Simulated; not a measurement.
## Al2P3H3O9: field gradients at two levels of theory

Cell: a computed structure from the Materials Project (it need not be an observed phase), atoms as given.

```cif
data_Al2P3H3O9
_symmetry_space_group_name_H-M 'P6_3/m'
_symmetry_Int_Tables_number 176
_cell_length_a 7.9827
_cell_length_b 7.9827
_cell_length_c 7.1817
_cell_angle_alpha 90.000
_cell_angle_beta 90.000
_cell_angle_gamma 120.000
loop_
_atom_site_label
_atom_site_type_symbol
_atom_site_symmetry_multiplicity
_atom_site_Wyckoff_symbol
_atom_site_fract_x
_atom_site_fract_y
_atom_site_fract_z
Al Al 4 f 0.6667 0.3333 0.4454
H H 6 h 0.8354 0.0123 0.2500
P P 6 h 0.0494 0.6866 0.2500
O17 O 6 h 0.5167 0.3785 0.2500
O21 O 12 i 0.7186 0.5547 0.5713
```

One atom of each set is listed.

First run. All values are calculated (DFT, PBE, plane waves and PAW, scalar-relativistic, 420 eV cutoff, Γ-centred 4×4×4 k-points, Fermi–Dirac smearing 0.02 eV), not measured.

```csv
site,V_zz (10²¹ V/m²),η
Al,0.19,0.00
H,1.74,0.00
P,-3.21,0.42
O17,9.82,0.57
O21,10.08,0.20
```

Second run. The same atoms and settings, except that the functional is r2SCAN and the cutoff is 500 eV.

(1) What does the second run give?

Answers

(1) 

```tsv
site	V_zz	η	change of V_zz
Al	0.22	0.00	+0.03
H	1.70	0.00	-0.04
P	-3.12	0.49	+0.09
O17	9.98	0.54	+0.16
O21	10.17	0.20	+0.09
```

The largest change of V_zz is on O17, from 9.82 to 9.98. In per cent, |V_zz| changes by -2 on H, -3 on P, +1 to +2 on O (all sites that start above 0.5).

For the second run: At this cell the principal stresses reach 5 GPa in size with r2SCAN, which can matter for small gradients. The largest force is 0.4 eV/Å, so the atoms aren't at the calculated equilibrium and relaxing them would move these values. With these PAW files V_zz is typically within 2 to 3 % of all-electron values, but misses above 10 % occur on Al.

Cost: of two timed runs behind this (inputs of 34 atoms), the shorter took 73 s of wall time and the longer 2.3 min, on one thread of Arm Neoverse V1. Launch command: `dft run input.yaml --threads 1 --pin off --max-ram 2560MiB --backend cpu --events-out ev --progress --plain --runs-dir out`. The hosts were shared, so the times are rough. The program was a development build.
